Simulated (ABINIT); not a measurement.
# BiTeBr (P3m1) in ABINIT: settings compared, part 2 of 2

ABINIT 10.8.3 (patched build).

### Step 3. Band structure, LDA

run.abi reads:

```
# Datasets: ground state, then fixed potential
ndtset 2

# Pseudopotentials
pp_dirpath "./"
pseudos "Bi.LDA_PW-JTH.xml, Te.LDA_PW-JTH.xml, Br.LDA_PW-JTH.xml"

# Structure
acell 8.1440112344 8.1440112344 12.8648269044
rprim
     1.0000000000     0.0000000000     0.0000000000
    -0.5000000000     0.8660254038     0.0000000000
     0.0000000000     0.0000000000     1.0000000000
ntypat 3
znucl 83 52 35
natom 3
typat 1 2 3
xred
     0.0000000000     0.0000000000     0.0061479500
     0.3333333333     0.6666666667     0.2609319900
     0.6666666667     0.3333333333     0.7329200600

# Plane-wave basis
ecut 816.341587 eV
pawecutdg 52.0

# Exchange and correlation
ixc 7

# Bands and occupations
occopt 3
tsmear 0.05 eV

# SCF cycle
nstep 100

# Output
iomode 3
prtwf 0
prteig 0
prtebands 0
enunit 1
prtden1 1

# Dataset 1
kptopt1 1
ngkpt1 7 7 4
nshiftk1 1
shiftk1 0.0 0.0 0.0
nband1 18
tolvrs1 1.0e-9

# Dataset 2: bands along G-M-K-G-A-L-H-A
iscf2 -2
getden2 1
nband2 24
nbdbuf2 4
tolwfr2 1.0e-11
kptopt2 -7
ndivsm2 6
prteig2 1
kptbounds2
     0.0000000000     0.0000000000     0.0000000000
     0.5000000000     0.0000000000     0.0000000000
     0.3333333333     0.3333333333     0.0000000000
     0.0000000000     0.0000000000     0.0000000000
     0.0000000000     0.0000000000     0.5000000000
     0.5000000000     0.0000000000     0.5000000000
     0.3333333333     0.3333333333     0.5000000000
     0.0000000000     0.0000000000     0.5000000000
```

Potentials or basis: JTH PAW LDA v2.0.

The run is started by

```
mpirun --bind-to none -np 4 abinit run.abi > log 2>&1
```

run.abo:

```text
.Version 10.8.3 of ABINIT
 DATASET    1 : space group P3 m 1 (#156); Bravais hP (primitive hexag.)
================================================================================
 Values of the parameters that define the memory need for DATASET  1.
     intxc =       0    ionmov =       0      iscf =      17    lmnmax =      18
     lnmax =       6     mgfft =      64  mpssoang =       3    mqgrid =    4177
     natom =       3  nloc_mem =       2    nspden =       1   nspinor =       1
    nsppol =       1      nsym =       6    n1xccc =       1    ntypat =       3
    occopt =       3   xclevel =       1
       mpw =        5820          nfft =      129600          nkpt =          28
Pmy_natom=         1
 PAW method is used; the additional fine FFT grid is defined by:
   mgfftf=        90    nfftf =    262440
================================================================================
================================================================================

 DATASET    2 : space group P3 m 1 (#156); Bravais hP (primitive hexag.)
================================================================================
 Values of the parameters that define the memory need for DATASET  2.
     intxc =       0    ionmov =       0      iscf =      -2    lmnmax =      18
     lnmax =       6     mgfft =      64  mpssoang =       3    mqgrid =    4177
[... 1183 lines left out ...]
   1.02051    4.70209    4.83251    6.01604    6.20678    6.70649    7.89920    8.35874
 kpt#  65, nband= 24, wtk=  1.00000, kpt=  0.0513  0.0513  0.5000 (reduced coord)
 -24.11143  -24.10972  -24.10253  -24.09803  -24.09735  -15.99613  -13.63839   -9.95105
  -4.11945   -3.55513   -3.51675   -2.73524   -2.24992   -1.67885   -0.12702    0.68714
   0.73401    4.65238    5.09328    5.88541    6.17683    6.71659    7.58698    8.51575
 kpt#  66, nband= 24, wtk=  1.00000, kpt=  0.0256  0.0256  0.5000 (reduced coord)
 -24.11101  -24.11056  -24.10308  -24.09749  -24.09730  -16.01469  -13.67958   -9.90568
  -4.12369   -3.46639   -3.45204   -2.35802   -2.16492   -1.67265   -0.42187    0.57131
   0.57605    4.53787    5.48583    5.78727    6.12095    6.58520    7.43783    8.75694
 kpt#  67, nband= 24, wtk=  1.00000, kpt=  0.0000  0.0000  0.5000 (reduced coord)
 -24.11085  -24.11085  -24.10325  -24.09727  -24.09727  -16.02102  -13.69336   -9.89062
  -4.12687   -3.43423   -3.43423   -2.13782   -2.13782   -1.72067   -0.56341    0.52964
   0.52964    4.49159    5.75369    5.75369    6.08151    6.37188    7.47072    8.85157

== END DATASET(S) ==============================================================
================================================================================

 -outvars: echo values of variables after computation  --------
            acell      8.1440112344E+00  8.1440112344E+00  1.2864826904E+01 Bohr
           etotal1    -9.4546663274E+01
            fcart1     4.4083849193E-29  2.5451822198E-29 -9.8736195453E-05
                       4.4083849193E-29  2.5451822198E-29 -3.4458064811E-03
                      -8.8167698387E-29 -5.0903644397E-29  3.5445426765E-03
            rprim      1.0000000000E+00  0.0000000000E+00  0.0000000000E+00
                      -5.0000000000E-01  8.6602540380E-01  0.0000000000E+00
                       0.0000000000E+00  0.0000000000E+00  1.0000000000E+00
           strten1     7.8071956515E-05  7.8071956208E-05  8.0248060183E-05
                       0.0000000000E+00  0.0000000000E+00  0.0000000000E+00
           xangst      0.0000000000E+00  0.0000000000E+00  4.1853849340E-02
                      -7.9744084441E-17  2.4881632392E+00  1.7763658126E+00
                       2.1548125738E+00  1.2440816196E+00  4.9895535535E+00
             xred      0.0000000000E+00  0.0000000000E+00  6.1479500000E-03
                       3.3333333333E-01  6.6666666667E-01  2.6093199000E-01
                       6.6666666667E-01  3.3333333333E-01  7.3292006000E-01
 Calculation completed.
```

Results:

- Free energy: -2572.7458 eV
- Pressure: -2.3 GPa
- Largest force: 0.182 eV/Å
- Band gap on the k mesh: 1.16 eV, direct
- Band gap along the path: 1.11 eV, indirect (least direct gap 1.16 eV)
- Valence electrons inside the program's atomic spheres: Bi 12.08; Te 3.11; Br 4.89

Forces in eV/Å, atoms in the order of the input:
```
Bi   0.000  0.000 -0.005
Te   0.000  0.000 -0.177
Br   0.000  0.000  0.182
```

Levels at the corners of the path, in eV from the valence-band top:
| point | band 10 | band 11 | band 12 | band 13 | band 14 | band 15 | band 16 | band 17 | band 18 | band 19 |
| --- | --- | --- | --- | --- | --- | --- | --- | --- | --- | --- |
| Γ | -1.74 | -1.74 | -0.75 | -0.55 | -0.55 | 1.52 | 2.39 | 2.39 | 6.13 | 7.22 |
| M | -3.04 | -2.69 | -1.94 | -0.91 | -0.59 | 1.89 | 3.00 | 3.93 | 4.78 | 8.16 |
| K | -3.14 | -3.11 | -2.03 | -1.65 | -1.07 | 3.26 | 3.90 | 3.91 | 6.43 | 7.11 |
| Γ | -1.74 | -1.74 | -0.75 | -0.55 | -0.55 | 1.52 | 2.39 | 2.39 | 6.13 | 7.22 |
| A | -1.76 | -1.76 | -0.47 | -0.47 | -0.05 | 1.11 | 2.20 | 2.20 | 6.16 | 7.43 |
| L | -2.56 | -2.55 | -1.51 | -1.22 | -1.06 | 2.52 | 2.83 | 3.43 | 5.53 | 7.40 |
| H | -3.54 | -3.42 | -1.20 | -0.79 | -0.48 | 2.20 | 3.05 | 3.46 | 7.05 | 7.58 |
| A | -1.76 | -1.76 | -0.47 | -0.47 | -0.05 | 1.11 | 2.20 | 2.20 | 6.16 | 7.43 |

Caveat: spin-orbit coupling is left out, which as a rule narrows the gap of such compounds by several tenths of an eV.

### Step 4. Band structure, r2SCAN

Changes to run.abi since step 3:

```diff
@@ -5,3 +5,3 @@
 pp_dirpath "./"
-pseudos "Bi.LDA_PW-JTH.xml, Te.LDA_PW-JTH.xml, Br.LDA_PW-JTH.xml"
+pseudos "Bi.GGA_PBE-JTH.xml, Te.GGA_PBE-JTH.xml, Br.GGA_PBE-JTH.xml"
 
@@ -23,7 +23,9 @@
 # Plane-wave basis
-ecut 816.341587 eV
-pawecutdg 52.0
+ecut 707.496042 eV
+pawecutdg 48.0
 
 # Exchange and correlation
-ixc 7
+ixc -497498
+usekden 1
+pawxcdev 0
 
@@ -43,2 +45,3 @@
 prtden1 1
+prtkden1 1
 
@@ -50,3 +53,3 @@
 nband1 18
-tolvrs1 1.0e-9
+tolvrs1 1.0e-7
 
@@ -55,2 +58,3 @@
 getden2 1
+getkden2 1
 nband2 24
```

Potentials or basis: JTH PAW PBE v2.0.

The run is started by

```
mpirun --bind-to none -np 4 abinit run.abi > log 2>&1
```

run.abo:

```text
.Version 10.8.3 of ABINIT
 DATASET    1 : space group P3 m 1 (#156); Bravais hP (primitive hexag.)
================================================================================
 Values of the parameters that define the memory need for DATASET  1.
     intxc =       0    ionmov =       0      iscf =      17    lmnmax =      18
     lnmax =       6     mgfft =      60  mpssoang =       3    mqgrid =    4013
     natom =       3  nloc_mem =       2    nspden =       1   nspinor =       1
    nsppol =       1      nsym =       6    n1xccc =       1    ntypat =       3
    occopt =       3   xclevel =       2
       mpw =        4701          nfft =       96000          nkpt =          28
Pmy_natom=         1
 PAW method is used; the additional fine FFT grid is defined by:
   mgfftf=        90    nfftf =    262440
================================================================================
================================================================================

 DATASET    2 : space group P3 m 1 (#156); Bravais hP (primitive hexag.)
================================================================================
 Values of the parameters that define the memory need for DATASET  2.
     intxc =       0    ionmov =       0      iscf =      -2    lmnmax =      18
     lnmax =       6     mgfft =      60  mpssoang =       3    mqgrid =    4013
     natom =       3  nloc_mem =       2    nspden =       1   nspinor =       1
    nsppol =       1      nsym =       6    n1xccc =       1    ntypat =       3
    occopt =       3   xclevel =       2
       mpw =        4721          nfft =       96000          nkpt =          67
Pmy_natom=         1
 PAW method is used; the additional fine FFT grid is defined by:
   mgfftf=        90    nfftf =    262440
================================================================================
================================================================================

[... 931 lines left out ...]
 -25.04974  -25.04974  -25.04027  -25.03481  -25.03481  -16.61602  -13.99568  -10.16443
  -3.65201   -3.59543   -3.59543   -2.40403   -2.32428   -2.32428    0.18705    0.93373
   0.93373    5.29897    6.15789    6.69309    6.74004    6.74004    8.04303    8.04560
 kpt#   2, nband= 24, wtk=  1.00000, kpt=  0.0455  0.0000  0.0000 (reduced coord)
 -25.04994  -25.04947  -25.04009  -25.03504  -25.03484  -16.60874  -13.98160  -10.17516
  -3.84316   -3.61924   -3.54386   -2.40221   -2.33489   -2.30024    0.28096    0.88848
   0.96246    5.40923    6.00091    6.41231    6.74470    7.03383    8.01154    8.09364
 kpt#   3, nband= 24, wtk=  1.00000, kpt=  0.0909  0.0000  0.0000 (reduced coord)
 -25.05053  -25.04856  -25.03955  -25.03559  -25.03488  -16.58737  -13.93952  -10.20853
  -4.13656   -3.68717   -3.62053   -2.48109   -2.36477   -2.16173    0.46665    0.83869
   1.04176    5.54503    5.77037    6.28175    6.76316    7.11041    8.01578    8.24782
 kpt#   4, nband= 24, wtk=  1.00000, kpt=  0.1364  0.0000  0.0000 (reduced coord)
 -25.05152  -25.04714  -25.03870  -25.03623  -25.03484  -16.55335  -13.86997  -10.26777
  -4.45297   -3.80383   -3.78975   -2.57500   -2.40916   -2.02513    0.46907    1.04776
   1.15366    5.17688    6.05154    6.21767    6.81308    7.18631    8.13027    8.28090
 kpt#   5, nband= 24, wtk=  1.00000, kpt=  0.1818  0.0000  0.0000 (reduced coord)
[... 237 lines left out ...]
  -4.27513   -3.86636   -3.79691   -3.12639   -2.49729   -1.74472    0.47798    1.10256
   1.29154    5.21020    5.42089    6.54770    6.95243    7.42912    8.49272    9.06414
 kpt#  65, nband= 24, wtk=  1.00000, kpt=  0.0513  0.0513  0.5000 (reduced coord)
 -25.05047  -25.04863  -25.03947  -25.03552  -25.03484  -16.56304  -14.04286  -10.02178
  -4.25826   -3.72241   -3.69091   -2.80423   -2.35419   -1.68483    0.25137    0.92376
   0.97365    5.25592    5.60369    6.38566    6.98013    7.44819    8.18264    9.16191
 kpt#  66, nband= 24, wtk=  1.00000, kpt=  0.0256  0.0256  0.5000 (reduced coord)
 -25.05000  -25.04948  -25.04002  -25.03502  -25.03481  -16.58224  -14.08729   -9.97136
  -4.26017   -3.64340   -3.63148   -2.43654   -2.26889   -1.67877   -0.01328    0.79793
   0.80337    5.15335    5.99663    6.28320    6.91308    7.29155    8.12031    9.42078
 kpt#  67, nband= 24, wtk=  1.00000, kpt=  0.0000  0.0000  0.5000 (reduced coord)
 -25.04978  -25.04978  -25.04020  -25.03479  -25.03479  -16.58878  -14.10216   -9.95462
  -4.26264   -3.61467   -3.61467   -2.24131   -2.24131   -1.71475   -0.13853    0.75387
   0.75387    5.11126    6.24904    6.24904    6.83843    7.10154    8.21228    9.45520

== END DATASET(S) ==============================================================
================================================================================

 -outvars: echo values of variables after computation  --------
            acell      8.1440112344E+00  8.1440112344E+00  1.2864826904E+01 Bohr
           etotal1    -7.1305828748E+00
            fcart1    -1.7633539677E-28  1.5271093319E-28  5.5010426118E-04
                      -1.7633539677E-28  0.0000000000E+00 -3.5702316054E-04
                       3.5267079355E-28 -1.5271093319E-28 -1.9308110064E-04
            rprim      1.0000000000E+00  0.0000000000E+00  0.0000000000E+00
                      -5.0000000000E-01  8.6602540380E-01  0.0000000000E+00
                       0.0000000000E+00  0.0000000000E+00  1.0000000000E+00
           strten1    -8.8241589931E-07 -8.8241620906E-07  4.8132963126E-07
                       0.0000000000E+00  0.0000000000E+00  0.0000000000E+00
           xangst      0.0000000000E+00  0.0000000000E+00  4.1853849340E-02
                      -7.9744084441E-17  2.4881632392E+00  1.7763658126E+00
                       2.1548125738E+00  1.2440816196E+00  4.9895535535E+00
             xred      0.0000000000E+00  0.0000000000E+00  6.1479500000E-03
                       3.3333333333E-01  6.6666666667E-01  2.6093199000E-01
                       6.6666666667E-01  3.3333333333E-01  7.3292006000E-01
 Calculation completed.
```

Hardware: 4 MPI ranks of Intel Xeon 6975P-C (Granite Rapids), shared host.

What came out:

```
Free energy                                           : -194.0330 eV
Pressure                                              : 0.0 GPa
Largest force                                         : 0.028 eV/Å
Band gap on the k mesh                                : 1.58 eV, direct
Band gap along the path                               : 1.54 eV, indirect (least direct gap 1.58 eV)
Valence electrons inside the program's atomic spheres : Bi 12.05; Te 3.10; Br 4.92
```

Forces on the atoms (eV/Å):
```
Bi   0.000  0.000  0.028
Te   0.000  0.000 -0.018
Br   0.000  0.000 -0.010
```

Levels at the corners of the path, in eV from the valence-band top:
| point | band 10 | band 11 | band 12 | band 13 | band 14 | band 15 | band 16 | band 17 | band 18 | band 19 |
| --- | --- | --- | --- | --- | --- | --- | --- | --- | --- | --- |
| Γ | -1.92 | -1.92 | -0.73 | -0.65 | -0.65 | 1.87 | 2.61 | 2.61 | 6.98 | 7.84 |
| M | -3.17 | -2.85 | -2.02 | -1.05 | -0.65 | 2.27 | 3.29 | 4.28 | 5.26 | 8.87 |
| K | -3.29 | -3.23 | -2.15 | -1.75 | -1.09 | 3.55 | 4.23 | 4.31 | 6.95 | 7.67 |
| Γ | -1.92 | -1.92 | -0.73 | -0.65 | -0.65 | 1.87 | 2.61 | 2.61 | 6.98 | 7.84 |
| A | -1.94 | -1.94 | -0.56 | -0.56 | -0.04 | 1.54 | 2.43 | 2.43 | 6.79 | 7.93 |
| L | -2.71 | -2.66 | -1.53 | -1.35 | -1.17 | 2.85 | 3.18 | 3.71 | 6.02 | 8.00 |
| H | -3.67 | -3.56 | -1.35 | -0.91 | -0.52 | 2.54 | 3.47 | 3.80 | 7.62 | 8.09 |
| A | -1.94 | -1.94 | -0.56 | -0.56 | -0.04 | 1.54 | 2.43 | 2.43 | 6.79 | 7.93 |

Caveat: totals of a meta-GGA on PAW files have another zero than those of a GGA; the PAW data sets were made with another functional, which shifts forces and pressure a little; spin-orbit coupling is left out, which as a rule narrows the gap of such compounds by several tenths of an eV.

### Step 5. The runs side by side

| level | potentials or basis | cutoff (eV) | fine-grid cutoff | gap on the mesh (eV) | pressure (GPa) | largest force (eV/Å) |
| --- | --- | --- | --- | --- | --- | --- |
| PBEsol | PseudoDojo NC SR PBEsol v0.4.1 standard | 1088 | - | 1.22 | -1.0 | 0.11 |
| LDA | JTH PAW LDA v2.0 | 816 | 1414.99 eV | 1.16 | -2.3 | 0.18 |
| r2SCAN | JTH PAW PBE v2.0 | 707 | 1306.15 eV | 1.58 | 0.0 | 0.03 |

Alike in all rows: task band structure; no spin polarisation; cell as given; k mesh 7 × 7 × 4; smearing fermi-dirac 0.05 eV.

Caveats: spin-orbit coupling is left out, which as a rule narrows the gap of such compounds by several tenths of an eV; this functional lacks dispersion, which binds the layers, so the pressure and a relaxed spacing across them are unreliable (some runs); totals of a meta-GGA on PAW files have another zero than those of a GGA (some runs); the PAW data sets were made with another functional, which shifts forces and pressure a little (some runs).

Absolute energies hang on the potentials; compare differences alone.

### Step 6. Against experiment

Step 2. Measured gap of BiTeBr: 0.6 eV (optical; quoted in “Strongly spin-orbit coupled two-dimensional electron gas emerging near the surface of polar semiconductors”, 2012, arxiv:1212.1552). This calculation gives 1.17 eV (+0.57 eV). Spin-orbit coupling on Bi, Br, Te is left out. The value is that of PBEsol, without temperature or zero-point motion. The cell is a database's relaxed one, not the measured one, which moves gaps too.

Step 3. Measured gap of BiTeBr: 0.6 eV (optical; quoted in “Strongly spin-orbit coupled two-dimensional electron gas emerging near the surface of polar semiconductors”, 2012, arxiv:1212.1552). This calculation gives 1.11 eV (+0.51 eV). Spin-orbit coupling on Bi, Br, Te is left out. The value is that of LDA, without temperature or zero-point motion. The cell is a database's relaxed one, not the measured one, which moves gaps too.

Step 4. Measured gap of BiTeBr: 0.6 eV (optical; quoted in “Strongly spin-orbit coupled two-dimensional electron gas emerging near the surface of polar semiconductors”, 2012, arxiv:1212.1552). This calculation gives 1.54 eV (+0.94 eV). Spin-orbit coupling on Bi, Br, Te is left out. The value is that of r2SCAN, without temperature or zero-point motion. The cell is a database's relaxed one, not the measured one, which moves gaps too.
